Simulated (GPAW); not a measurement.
Crystal: PtS2.

```
Pt S
1.0
     3.54320    0.00000    0.00000
    -1.77160    3.06850    0.00000
     0.00000    0.00000    5.03880
Pt S
1 2
Direct
  0.00000 0.00000 0.00000
  0.66667 0.33333 0.77300
  0.33333 0.66667 0.22700
```

| Item | Value |
| --- | --- |
| Program | GPAW 26.7.0 |
| Task | relaxation of cell and atoms |
| Functional | PBE |
| Dispersion | D3(BJ) |
| Potentials or basis | GPAW PAW data sets (gpaw-data 1.2.1) |
| Cutoff | 600 eV |
| Basis | pw |
| k mesh | 9 × 9 × 5 |
| Occupations | fermi-dirac, width 0.05 eV |
| Spin | no spin polarisation |

At the start: pressure 7.9 GPa; volume 18.26 Å³/atom.

**Question.** How do energy, volume and symmetry change on relaxing?

**Answer.** Over 15 steps the energy falls by 49.6 meV/atom and the volume is 17.23 Å³/atom (-5.6 %); space group P-3m1 (No. 164, to 0.05 Å).

The path:
```csv
step,energy change (eV),largest force (eV/Å),pressure (GPa),volume (Å³)
1,0.0000,1.3248,7.92,54.78
2,-0.0686,0.8588,4.17,55.49
3,-0.1121,0.2006,-0.80,56.48
4,-0.1140,0.1261,-1.22,56.48
5,-0.1179,0.0016,-1.64,56.23
6,-0.1219,0.0807,-1.48,55.67
7,-0.1248,0.0823,-0.71,54.97
8,-0.1261,0.0313,-0.01,54.57
9,-0.1274,0.0274,0.53,54.28
10,-0.1300,0.1083,1.20,53.81
11,-0.1353,0.2031,1.94,52.94
12,-0.1419,0.2413,2.16,51.83
13,-0.1465,0.1632,1.31,51.44
14,-0.1487,0.0443,0.20,51.65
15,-0.1489,0.0034,-0.01,51.70
```

Final structure:
```yaml
crystal:
  lattice:
    - [3.58483, 0.00000, 0.00000]
    - [-1.79242, 3.10456, 0.00000]
    - [0.00000, 0.00000, 4.64568]
  atoms:
    - { symbol: Pt, position: [0.00000, 0.00000, 0.00000] }
    - { symbol: S, position: [0.66667, 0.33333, 0.73995] }
    - { symbol: S, position: [0.33333, 0.66667, 0.26005] }
```

Caveat: the real-space grid changes only in steps as the cell moves; pairwise dispersion overbinds metals, which lowers pressure and volume.

Run time: the PBE+D3(BJ) cell relaxation behind this (3 atoms in its input) took 11 min (wall time) on one thread of Arm Neoverse V1. The host was shared with other jobs.
